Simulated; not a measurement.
# Sr3SnO (Pm-3m): a series of runs

Aim: see how the results for Sr3SnO move with the level of theory and the settings. Levels: RPBE+D4, PBEsol+D3(BJ), PBEsol+D4, revPBE+D3(BJ), revPBE+D4. Tasks: relaxation of cell and atoms.

Program: an electronic-structure code. These are calculated values, not measurements. Logs are shortened: lines on timing, memory, paths and dates and some standing lists are left out, and cuts for length are marked.

## Step 1: The structure

Symmetry: Pm-3m, No. 221, cubic system. The conventional cell has a = 5.120 Å, b = 5.120 Å, c = 5.120 Å, α = 90.00°, β = 90.00°, γ = 90.00°. Sn (site symmetry m-3m) is surrounded by 12 Sr at 3.62 Å. Sr (site symmetry 4/mmm) is surrounded by 2 O at 2.56 Å. O (site symmetry m-3m) is surrounded by 6 Sr at 2.56 Å.

## Step 2: Relaxation of cell and atoms, RPBE+D4

Contents of input.yaml:

```yaml
crystal:
  lattice:
    - [5.12, 0.0, 0.0]
    - [0.0, 5.12, 0.0]
    - [0.0, 0.0, 5.12]
  atoms:
    - { symbol: Sn, position: [0.0, 0.0, 0.0] }
    - { symbol: Sr, position: [0.5, 0.5, 0.0] }
    - { symbol: Sr, position: [0.5, 0.0, 0.5] }
    - { symbol: Sr, position: [0.0, 0.5, 0.5] }
    - { symbol: O, position: [0.5, 0.5, 0.5] }
hamiltonian:
  xc: rpbe
  pseudopotentials: { kind: paw }
  dispersion: d4
kpoints:
  mp_grid: { grid: [5, 5, 5] }
scf:
  occupations: { method: fermi_dirac, width: 0.05 }
output:
  forces: true
  stress: true
relax:
  f_tol: 0.01
  max_steps: 40
  cell: { stress_tol: 0.05 }
```

Potentials or basis: built-in PAW.

Launch:

```bash
$ dft run input.yaml --threads 2 --pin off --max-ram 5632MiB --backend cpu --events-out ev --progress --plain --runs-dir out
```

Log:

```text
Warning: RAYON_NUM_THREADS=2 ignored (pool sized by the plan → 2); use --threads N
Engine: dft, x86_64-unknown-linux-gnu
Pseudopotentials: kind: paw
Pseudopotential: Sn, paw, valence charge 14, recommended cutoff 420 eV (normal), Sn.paw
Pseudopotential: Sr, paw, valence charge 10, recommended cutoff 420 eV (normal), Sr.paw
Pseudopotential: O, paw, valence charge 6, recommended cutoff 420 eV (normal), O.paw
Functional definition: RPBE
  parameter kappa = 0.804
  parameter beta = 0.06672455060314922
  exchange = rpbe_x(kappa = kappa, mu = beta*pi^2/3)
  correlation = pbe_c(beta = beta)
Crystal: 5 atoms, lattice volume = 134.218 Å³
Basis set: ecut = 420 eV, 2601 PW (Γ), exchange–correlation on 72×72×72 points (8 copies of the dense FFT grid, shifted against one another)
Bands: 30, of which v1, the nominal top of the filled ones, is band 25 counted from 1 (24 counted from 0)
Symmetry: 48 space group operations
Space group: Pm-3m (ITA 221), of the structure as read, at distance tolerance 5.1e-5 Å
k-points: 10 of 125
Non-local potential: Sn, projectors of the file, l = 0: 2, l = 1: 2, l = 2: 2, l = 3: 2
Non-local potential: Sr, projectors of the file, l = 0: 3, l = 1: 2, l = 2: 2
Non-local potential: O, projectors of the file, l = 0: 2, l = 1: 2, l = 2: 1
PAW form: soft (Blöchl's): semilocal exchange-correlation on the pseudo side does not see the compensation charge
PAW frozen core: Sn, regenerated for the run's functional, and the local potential with it (the file was generated under x = pbe(κ = 0.804, μ = 0.2195149727645171), c = pbe(β = 0.06672455060314922))
PAW frozen core: Sr, regenerated for the run's functional, and the local potential with it (the file was generated under x = pbe(κ = 0.804, μ = 0.2195149727645171), c = pbe(β = 0.06672455060314922))
PAW frozen core: O, regenerated for the run's functional, and the local potential with it (the file was generated under x = pbe(κ = 0.804, μ = 0.2195149727645171), c = pbe(β = 0.06672455060314922))
PAW one-centre angular grid: Sn, 590 points (default); XC on 64 Gauss nodes
PAW one-centre angular grid: Sr, 110 points (default); XC on 64 Gauss nodes
PAW one-centre angular grid: O, 110 points (default); XC on 64 Gauss nodes
Initial density: superposition of atomic densities (neutral atoms: chi_scale 0, normalization atom), corrected by the library's trained network
Initial wavefunctions: pseudopotential atomic-orbital guess
Functional: x = rpbe, c = pbe(β = 0.06672455060314922)
SCF iter   1: F=—  HF=-17261.330245 eV  |F-HF|=—  |Δ(HF+E_count)|=         —  Δρ=2.92e-3  dr2=2.54e-2  ethr=1.77e-3  ⟨swp⟩=9.2  Hψ=1680  notcnv=0
preconditioner: auto → Resta (q_TF=auto, 2.314 Å⁻¹)  ε∞=2.8  [insulator: Δε(μ)=0.162 eV  Ē_g=15.766 eV  σ=0.050 eV  W_gap=0.59  n_scr=26 (ndim 8)  ℏωp=21.3 eV  f_vac=0.000  D(μ)=0.29/eV (n_scr^D=0)  ε∞_Penn≈2.8]
SCF iter   2: F=—  HF=-17261.326639 eV  |F-HF|=—  |Δ(HF+E_count)|=   3.61e-3  Δρ=1.64e-3  dr2=4.52e-3  ethr=5.09e-5  ⟨swp⟩=2.4  Hψ=649  notcnv=0  defer=2
SCF iter   3: F=—  HF=-17261.326590 eV  |F-HF|=—  |Δ(HF+E_count)|=   4.88e-5  Δρ=9.31e-4  dr2=1.61e-3  ethr=9.03e-6  ⟨swp⟩=2.0  Hψ=452  notcnv=0  defer=2
SCF iter   4: F=—  HF=-17261.326534 eV  |F-HF|=—  |Δ(HF+E_count)|=   5.55e-5  Δρ=4.84e-4  dr2=3.13e-4  ethr=3.22e-6  ⟨swp⟩=2.0  Hψ=435  notcnv=0  defer=2
SCF iter   5: F=—  HF=-17261.326529 eV  |F-HF|=—  |Δ(HF+E_count)|=   5.16e-6  Δρ=9.70e-5  dr2=1.25e-5  ethr=6.26e-7  ⟨swp⟩=2.0  Hψ=459  notcnv=0  defer=2
SCF iter   6: F=—  HF=-17261.326066 eV  |F-HF|=—  |Δ(HF+E_count)|=   4.64e-4  Δρ=2.38e-5  dr2=5.09e-7  ethr=2.49e-8  ⟨swp⟩=2.0  Hψ=507  notcnv=0  defer=2
SCF iter   7: F=-17261.326066 eV  HF=-17261.326066 eV  |F-HF|=1.10e-8  |Δ(HF+E_count)|=   7.82e-7  Δρ=4.30e-6  dr2=2.22e-8  ethr=2.00e-10  ⟨swp⟩=6.0  Hψ=1208  notcnv=0
SCF 1 converged in 7 iterations: F = -17261.326066 eV  dr2 = 2.22e-8
relax step   1: F+E_penalty+E_count = -17261.32606637 eV  Δ(F+E_penalty+E_count) = +0.000e0 eV  max|allowed force component| = 7.860e-29 eV/Å  Δτ_max = 0.0000 Å  P = +1.375 GPa  Ω = 134.218 Å³  (7 SCF iters, dr2 threshold 1.00e-7 eV, accepted)
Crystal: 5 atoms, lattice volume = 140.319 Å³
Basis set: ecut = 420 eV, 2777 PW (Γ), exchange–correlation on 72×72×72 points (8 copies of the dense FFT grid, shifted against one another)
Initial density: handed on by an earlier stage of this run
Initial wavefunctions: those handed on with the density
iter 1 solved again at ethr=5.80e-6 eV; its pass at ethr=3.10e-3 eV (dr2=2.90e-3 eV) is discarded
SCF iter   1: F=—  HF=-17261.336248 eV  |F-HF|=—  |Δ(HF+E_count)|=         —  Δρ=1.30e-3  dr2=3.73e-3  ethr=5.80e-6  ⟨swp⟩=2.8  Hψ=1918  notcnv=0
preconditioner: auto → Kerker (q_TF=auto, 2.297 Å⁻¹)  [metal: Δε(μ)=0.102 eV  Ē_g=15.751 eV  σ=0.050 eV  W_gap=0.43  n_scr=26 (ndim 8)  ℏωp=20.8 eV  f_vac=0.000  D(μ)=0.34/eV (n_scr^D=0)]
SCF iter   2: F=—  HF=-17261.335870 eV  |F-HF|=—  |Δ(HF+E_count)|=   3.77e-4  Δρ=8.14e-4  dr2=1.05e-3  ethr=5.80e-6  ⟨swp⟩=2.0  Hψ=372  notcnv=0
SCF iter   3: F=—  HF=-17261.335984 eV  |F-HF|=—  |Δ(HF+E_count)|=   1.14e-4  Δρ=4.29e-4  dr2=2.84e-4  ethr=2.10e-6  ⟨swp⟩=2.0  Hψ=472  notcnv=0
SCF iter   4: F=—  HF=-17261.335405 eV  |F-HF|=—  |Δ(HF+E_count)|=   5.80e-4  Δρ=1.32e-4  dr2=3.80e-5  ethr=5.68e-7  ⟨swp⟩=2.0  Hψ=463  notcnv=0
SCF iter   5: F=—  HF=-17261.335423 eV  |F-HF|=—  |Δ(HF+E_count)|=   1.82e-5  Δρ=6.12e-5  dr2=1.30e-5  ethr=7.61e-8  ⟨swp⟩=2.0  Hψ=469  notcnv=0
SCF iter   6: F=—  HF=-17261.335423 eV  |F-HF|=—  |Δ(HF+E_count)|=   1.54e-7  Δρ=1.77e-5  dr2=1.19e-6  ethr=2.61e-8  ⟨swp⟩=2.9  Hψ=519  notcnv=0
SCF iter   7: F=-17261.335423 eV  HF=-17261.335423 eV  |F-HF|=3.38e-8  |Δ(HF+E_count)|=   2.20e-7  Δρ=6.73e-6  dr2=1.31e-7  ethr=1.00e-9  ⟨swp⟩=5.5  Hψ=1097  notcnv=0
SCF 2 converged in 7 iterations: F = -17261.335423 eV  dr2 = 1.31e-7
relax step   2: F+E_penalty+E_count = -17261.33542268 eV  Δ(F+E_penalty+E_count) = -9.356e-3 eV  max|allowed force component| = 2.932e-30 eV/Å  Δτ_max = 0.0000 Å  P = -0.640 GPa  Ω = 140.319 Å³  energy of the carried Pulay correction = -3.213e-3 eV  (7 SCF iters, dr2 threshold 5.00e-7 eV, accepted)
Crystal: 5 atoms, lattice volume = 138.323 Å³
Basis set: ecut = 420 eV, 2721 PW (Γ), exchange–correlation on 72×72×72 points (8 copies of the dense FFT grid, shifted against one another)
iter 1 solved again at ethr=3.81e-7 eV; its pass at ethr=3.10e-3 eV (dr2=1.91e-4 eV) is discarded
SCF iter   1: F=—  HF=-17261.341249 eV  |F-HF|=—  |Δ(HF+E_count)|=         —  Δρ=4.25e-4  dr2=3.77e-4  ethr=3.81e-7  ⟨swp⟩=3.9  Hψ=1941  notcnv=0
eigensolver tolerance schedule calibrated: the retry pair's looser diagonalisation under-reported the residual by θ = 0.49 (0.13/decade); ethr = c·dr2/N_el runs at the constant in force after the calibration composes with the one it found (an armed cap, an earlier calibration), c = 6.3e-2
preconditioner: auto → Resta (q_TF=auto, 2.303 Å⁻¹)  ε∞=2.8  [insulator: Δε(μ)=0.164 eV  Ē_g=15.719 eV  σ=0.050 eV  W_gap=0.60  n_scr=26 (ndim 8)  ℏωp=20.9 eV  f_vac=0.000  D(μ)=0.30/eV (n_scr^D=0)  ε∞_Penn≈2.8]
SCF iter   2: F=—  HF=-17261.340641 eV  |F-HF|=—  |Δ(HF+E_count)|=   6.08e-4  Δρ=2.69e-4  dr2=6.14e-5  ethr=3.81e-7  ⟨swp⟩=2.0  Hψ=522  notcnv=0
SCF iter   3: F=—  HF=-17261.340660 eV  |F-HF|=—  |Δ(HF+E_count)|=   1.89e-5  Δρ=1.26e-4  dr2=2.33e-5  ethr=7.69e-8  ⟨swp⟩=2.0  Hψ=472  notcnv=0
SCF iter   4: F=—  HF=-17261.340668 eV  |F-HF|=—  |Δ(HF+E_count)|=   7.56e-6  Δρ=5.99e-5  dr2=4.82e-6  ethr=2.92e-8  ⟨swp⟩=2.0  Hψ=464  notcnv=0
SCF iter   5: F=-17261.340671 eV  HF=-17261.340671 eV  |F-HF|=1.83e-7  |Δ(HF+E_count)|=   3.22e-6  Δρ=1.62e-5  dr2=4.49e-7  ethr=6.26e-10  ⟨swp⟩=3.6  Hψ=1325  notcnv=0
SCF 3 converged in 5 iterations: F = -17261.340671 eV  dr2 = 4.49e-7
relax step   3: F+E_penalty+E_count = -17261.34067107 eV  Δ(F+E_penalty+E_count) = -5.248e-3 eV  max|allowed force component| = 1.572e-29 eV/Å  Δτ_max = 0.0000 Å  P = -0.029 GPa  Ω = 138.323 Å³  energy of the carried Pulay correction = -2.178e-3 eV  (5 SCF iters, dr2 threshold 5.00e-7 eV, accepted)
Initial wavefunctions: pseudopotential atomic-orbital guess (no wavefunctions were taken with the density)
iter 1 solved again at ethr=5.07e-7 eV; its pass at ethr=3.10e-3 eV (dr2=2.54e-4 eV) is discarded
SCF iter   1: F=—  HF=-17261.343706 eV  |F-HF|=—  |Δ(HF+E_count)|=         —  Δρ=1.18e-4  dr2=3.16e-6  ethr=5.07e-7  ⟨swp⟩=3.9  Hψ=2586  notcnv=0
preconditioner: auto → Resta (q_TF=auto, 2.303 Å⁻¹)  ε∞=2.8  [insulator: Δε(μ)=0.154 eV  Ē_g=15.729 eV  σ=0.050 eV  W_gap=0.58  n_scr=26 (ndim 8)  ℏωp=20.9 eV  f_vac=0.000  D(μ)=0.30/eV (n_scr^D=0)  ε∞_Penn≈2.8]
SCF iter   2: F=—  HF=-17261.343231 eV  |F-HF|=—  |Δ(HF+E_count)|=   4.75e-4  Δρ=6.02e-5  dr2=1.50e-6  ethr=6.32e-9  ⟨swp⟩=2.8  Hψ=567  notcnv=0
SCF iter   3: F=—  HF=-17261.343247 eV  |F-HF|=—  |Δ(HF+E_count)|=   1.65e-5  Δρ=3.25e-5  dr2=2.44e-7  ethr=3.00e-9  ⟨swp⟩=2.0  Hψ=444  notcnv=0
SCF iter   4: F=—  HF=-17261.343253 eV  |F-HF|=—  |Δ(HF+E_count)|=   5.95e-6  Δρ=2.73e-6  dr2=8.86e-9  ethr=4.88e-10  ⟨swp⟩=2.0  Hψ=472  notcnv=0
SCF iter   5: F=—  HF=-17261.343253 eV  |F-HF|=—  |Δ(HF+E_count)|=   1.55e-8  Δρ=9.43e-7  dr2=1.18e-9  ethr=1.77e-11  ⟨swp⟩=2.5  Hψ=420  notcnv=0
SCF iter   6: F=-17261.343253 eV  HF=-17261.343253 eV  |F-HF|=2.55e-11  |Δ(HF+E_count)|=   2.05e-9  Δρ=2.18e-7  dr2=4.66e-11  ethr=1.00e-12  ⟨swp⟩=4.8  Hψ=1613  notcnv=0
SCF 4 converged in 6 iterations: F = -17261.343253 eV  dr2 = 4.66e-11
relax step   4: F+E_penalty+E_count = -17261.34325345 eV  Δ(F+E_penalty+E_count) = -2.582e-3 eV  max|allowed force component| = 1.112e-29 eV/Å  Δτ_max = 0.0000 Å  P = +0.001 GPa  Ω = 138.323 Å³  stress off target by 1.28e-3 GPa  SCF on the basis re-selected at this cell (its energy is not comparable with the rows above)  (6 SCF iters)
basis re-selected at this cell: Δ(F+E_penalty+E_count) = -2.582e-3 eV, ΔP = +0.030 GPa vs the last step (what re-selecting the basis moved, of the pressure what is left beyond the Pulay correction that the steps carried, after the strain that the cell walked since its last selection, with what the two solves' SCF thresholds leave and, on support functions, any second-order correction that the steps lacked; it is no measure of the basis error at this ecutwfc). This SCF's stress stands 1.28e-3 GPa from its target on what of the cell is left free (relax.cell.stress_tol is 5.00e-2 GPa) and its largest allowed force component is 1.11e-29 eV/Å (relax.f_tol is 1.00e-2 eV/Å): within both
SCF converged after 6 iterations
Free energy (F): -17261.343253 eV
Harris-Foulkes:  -17261.343253 eV  (|F-HF|=2.55e-11)
Internal energy: -17261.340756 eV  (E = F + TS)
E sigma→0 (E₀):  -17261.342005 eV
Entropy (-TS):   -0.002497 eV (-0.499 meV/atom)
Fermi energy:    9.261294 eV
--- Per-component energies (eV) ---
  E_band       = -365.739571
  E_kinetic    = 1100.064443
  E_local      = -3276.176147  (includes V_loc(G=0)·N_el)
  E_nonlocal   = 617.219643
  E_hartree    = 1192.461296
  E_xc         = -980.178859
  E_vxc        = -678.106450  (∫ρ·V_xc dr)
  E_paw        = -12408.163854  (= ΣΔE_a)
  E_vpaw       = -513.665897  (= ΣTr[D̂ρ^β])
  E_aug_tail   = 0.002384  (compensation charges beyond the density's cutoff)
  E_ewald      = -3504.821915
  E_disp       = -1.552483  (pairwise vdW)
  E_core_change = -0.195263  (= ΣΔE_core)
  E_smearing   = -0.002497  (= −TS)
  E_closure    = -0.000000  (closes the sum)
  Σ components = -17261.343253   (vs F -17261.343253, Δ=0.00e0)
--- Forces (eV/Å), atoms counted from 1 ---
  atom   1  Sn    -0.00000000    -0.00000000    -0.00000000
  atom   2  Sr    -0.00000000    -0.00000000    -0.00000000
  atom   3  Sr     0.00000000     0.00000000    -0.00000000
  atom   4  Sr     0.00000000    -0.00000000    -0.00000000
  atom   5  O      0.00000000    -0.00000000     0.00000000
  max |Σ_I F_I| component: 1.31e-29 eV/Å
--- Stress (GPa, compression-positive) ---
        0.001284      -0.000000       0.000000
       -0.000000       0.001284       0.000000
        0.000000       0.000000       0.001284
  P = ⅓ Tr σ = 0.0013 GPa (0.013 kbar)
--- Relaxed structure (3 steps of the walk, 3 accepted, 1 SCFs on fresh bases) ---
  F+E_penalty+E_count = -17261.34325345 eV   max|allowed force component| = 1.112e-29 eV/Å   (the final SCF, on the basis selected at the relaxed cell)
  cell:  # Å, volume = 138.3228 Å³
    - [5.171674900120921, -3.4506244836937973e-34, -3.209883240645393e-34]
    - [-2.8086478355647192e-34, 5.171674900120921, 0.0]
    - [-3.209883240645393e-34, 1.2839532962581572e-34, 5.171674900120921]
  atoms:
    - { symbol: Sn, position: [5.466832394224046e-34, -1.304015066512624e-34, -7.021619588911797e-35] }
    - { symbol: Sr, position: [0.49999999999999994, 0.49999999999999994, 2.8086478355646046e-34] }
    - { symbol: Sr, position: [0.49999999999999994, 4.4637438815217235e-34, 0.49999999999999994] }
    - { symbol: Sr, position: [-3.0092655381064255e-35, 0.49999999999999994, 0.49999999999999994] }
    - { symbol: O, position: [0.49999999999999994, 0.49999999999999994, 0.49999999999999994] }
```

It took 14 s on 2 threads of Intel Xeon at 2.50GHz (Skylake/Cascade Lake), shared host; peak memory 0.43 GiB.

What came out:

| Quantity | Value |
| --- | --- |
| Free energy | -17261.3433 eV |
| Relaxed volume | 27.66 Å³/atom |
| Relaxed cell | a = 5.172 Å, b = 5.172 Å, c = 5.172 Å, α = 90.00°, β = 90.00°, γ = 90.00° |
| Space group after relaxing (to 0.05 Å) | Pm-3m (No. 221) |
| Energy gained by relaxing | 3.4 meV/atom |
| Ionic steps | 4 |
| Pressure after relaxing | 0.0 GPa |

Step by step:
| step | energy change (eV) | largest force (eV/Å) | volume (Å³) |
| --- | --- | --- | --- |
| 1 | 0.0000 | 0.0000 | 134.22 |
| 2 | -0.0094 | 0.0000 | 140.32 |
| 3 | -0.0146 | 0.0000 | 138.32 |
| 4 | -0.0172 | 0.0000 | 138.32 |

Final structure:
```
CELL_PARAMETERS angstrom
5.17167 0.00000 0.00000
0.00000 5.17167 0.00000
0.00000 0.00000 5.17167
ATOMIC_POSITIONS crystal
Sn 0.00000 0.00000 0.00000
Sr 0.50000 0.50000 0.00000
Sr 0.50000 0.00000 0.50000
Sr 0.00000 0.50000 0.50000
O 0.50000 0.50000 0.50000
```

Caveat: the plane-wave basis is chosen anew once the cell has moved, so the energies of steps on either side of that aren't comparable; the PAW data sets come from PBE, with cores solved anew for the run's functional, which leaves a small shift of forces and pressure.

## Step 3: Relaxation of cell and atoms, PBEsol+D3(BJ)

input.yaml, as its differences from that of step 2:

```diff
@@ -12,5 +12,5 @@
 hamiltonian:
-  xc: rpbe
+  xc: pbesol
   pseudopotentials: { kind: paw }
-  dispersion: d4
+  dispersion: d3bj
 kpoints:
```

Potentials or basis: built-in PAW.

Launch:

```bash
$ dft run input.yaml --threads 2 --pin off --max-ram 5632MiB --backend cpu --events-out ev --progress --plain --runs-dir out
```

Log:

```text
Warning: RAYON_NUM_THREADS=2 ignored (pool sized by the plan → 2); use --threads N
[... 5 set-up lines as earlier in the session ...]
Functional definition: PBEsol
  exchange = pbesol_x
  correlation = pbesol_c
Crystal: 5 atoms, lattice volume = 134.218 Å³
Basis set: ecut = 420 eV, 2601 PW (Γ), exchange–correlation on 72×72×72 points (8 copies of the dense FFT grid, shifted against one another)
Bands: 30, of which v1, the nominal top of the filled ones, is band 25 counted from 1 (24 counted from 0)
[... 2 set-up lines as earlier in the session ...]
k-points: 10 of 125
[... 119 lines left out ...]
  atom   2  Sr    -0.00000000    -0.00000000     0.00000000
  atom   3  Sr    -0.00000000     0.00000000     0.00000000
  atom   4  Sr     0.00000000    -0.00000000     0.00000000
  atom   5  O     -0.00000000     0.00000000    -0.00000000
  max |Σ_I F_I| component: 1.30e-29 eV/Å
--- Stress (GPa, compression-positive) ---
       -0.002732      -0.000000       0.000000
       -0.000000      -0.002732      -0.000000
        0.000000      -0.000000      -0.002732
  P = ⅓ Tr σ = -0.0027 GPa (-0.027 kbar)
--- Band table (eV; the first three rows and the last of 10) ---
  k-point 0: bands = ["-25.7007", "-25.5344", "-25.5344", "-10.4241", "-10.4241", "-10.4241", "-10.4159", "-10.4159", "-8.5622", "-8.1959", "-8.1959", "-8.1959", "-7.6314", "-7.6314", "-7.6314", "-7.3992", "-7.3992", "-7.3992", "2.5791", "6.3998", "6.3998", "6.3998", "9.7297", "9.7297", "10.1211", "10.1211", "10.1211", "10.4498", "10.4498", "10.4498"]
  k-point 1: bands = ["-25.6867", "-25.5479", "-25.5342", "-10.4264", "-10.4264", "-10.4241", "-10.4174", "-10.4149", "-8.9932", "-8.1531", "-8.1531", "-7.9138", "-7.6475", "-7.6475", "-7.6370", "-7.4270", "-7.4270", "-7.1625", "2.7755", "5.9507", "6.3485", "6.3485", "8.3577", "9.5268", "9.5268", "10.0807", "10.5910", "10.7633", "11.3637", "11.3637"]
  k-point 2: bands = ["-25.6543", "-25.5793", "-25.5338", "-10.4300", "-10.4300", "-10.4240", "-10.4199", "-10.4134", "-9.3348", "-8.0643", "-8.0643", "-7.8411", "-7.7005", "-7.7005", "-7.6462", "-7.4645", "-7.4645", "-6.7422", "3.1614", "5.3005", "6.2715", "6.2715", "7.1372", "9.1323", "9.1323", "10.8969", "10.8994", "11.7951", "12.7226", "12.7226"]
  k-point 9: bands = ["-25.5977", "-25.5817", "-25.5817", "-10.4264", "-10.4253", "-10.4253", "-10.4129", "-10.4129", "-10.2169", "-8.0435", "-8.0305", "-8.0305", "-7.4571", "-7.4571", "-7.4069", "-7.3859", "-7.3859", "-6.0582", "3.3012", "4.9157", "4.9422", "4.9422", "8.4325", "8.8150", "8.8150", "11.1831", "11.1831", "11.3331", "12.6631", "12.6631"]
--- Relaxed structure (5 steps of the walk, 5 accepted, 2 SCFs on fresh bases) ---
  F+E_penalty+E_count = -16994.22466918 eV   max|allowed force component| = 9.486e-30 eV/Å   (the final SCF, on the basis selected at the relaxed cell)
  cell:  # Å, volume = 126.5879 Å³
    - [5.021083510820288, 7.783966858565077e-34, -1.548768663611402e-33]
    - [7.783966858565077e-34, 5.021083510820288, 1.2839532962581572e-34]
    - [-1.2919780043597707e-33, 1.2839532962581572e-34, 5.021083510820288]
  atoms:
    - { symbol: Sn, position: [-1.4645092285460441e-33, -2.0061770254039293e-34, 5.015442563509052e-35] }
    - { symbol: Sr, position: [0.5, 0.5, 1.5046327690517065e-34] }
    - { symbol: Sr, position: [0.5, -5.516986819860682e-34, 0.5] }
    - { symbol: Sr, position: [1.4946018839240565e-33, 0.5, 0.5] }
    - { symbol: O, position: [0.5, 0.5, 0.5] }
```

Run time: 21 s. Hardware: 2 threads of Intel Xeon at 2.50GHz (Skylake/Cascade Lake), shared host; peak memory 0.43 GiB.

What came out:

| Item | Value |
| --- | --- |
| Free energy | -16994.2247 eV |
| Relaxed volume | 25.32 Å³/atom |
| Relaxed cell | a = 5.021 Å, b = 5.021 Å, c = 5.021 Å, α = 90.00°, β = 90.00°, γ = 90.00° |
| Space group after relaxing (to 0.05 Å) | Pm-3m (No. 221) |
| Energy gained by relaxing | 13.9 meV/atom |
| Ionic steps | 7 |
| Pressure after relaxing | 0.0 GPa |
| Band gap on the k mesh | none (metal or under the smearing width) |

Step by step:
```csv
step,energy change (eV),largest force (eV/Å),volume (Å³)
1,0.0000,0.0000,134.22
2,-0.0504,0.0000,122.42
3,-0.0731,0.0000,127.12
4,-0.0736,0.0000,126.73
5,-0.0697,0.0000,126.73
6,-0.0698,0.0000,126.59
7,-0.0697,0.0000,126.59
```

Final structure:
```xyz
5
Lattice="5.0211 0.0000 0.0000 0.0000 5.0211 0.0000 0.0000 0.0000 5.0211" Properties=species:S:1:pos:R:3 pbc="T T T"
Sn    0.0000    0.0000    0.0000
Sr    2.5105    2.5105    0.0000
Sr    2.5105    0.0000    2.5105
Sr    0.0000    2.5105    2.5105
O     2.5105    2.5105    2.5105
```

Levels at points of the mesh, in eV from the Fermi level:
| k point | band 23 | band 24 | band 25 | band 26 | band 27 | band 28 |
| --- | --- | --- | --- | --- | --- | --- |
| (0.00, 0.00, 0.00) | -0.26 | -0.26 | 0.13 | 0.13 | 0.13 | 0.46 |

Caveat: the plane-wave basis is chosen anew once the cell has moved, so the energies of steps on either side of that aren't comparable; pairwise dispersion overbinds metals, which lowers pressure and volume; the PAW data sets come from PBE, with cores solved anew for the run's functional, which leaves a small shift of forces and pressure.

[end of part 1 of 2]
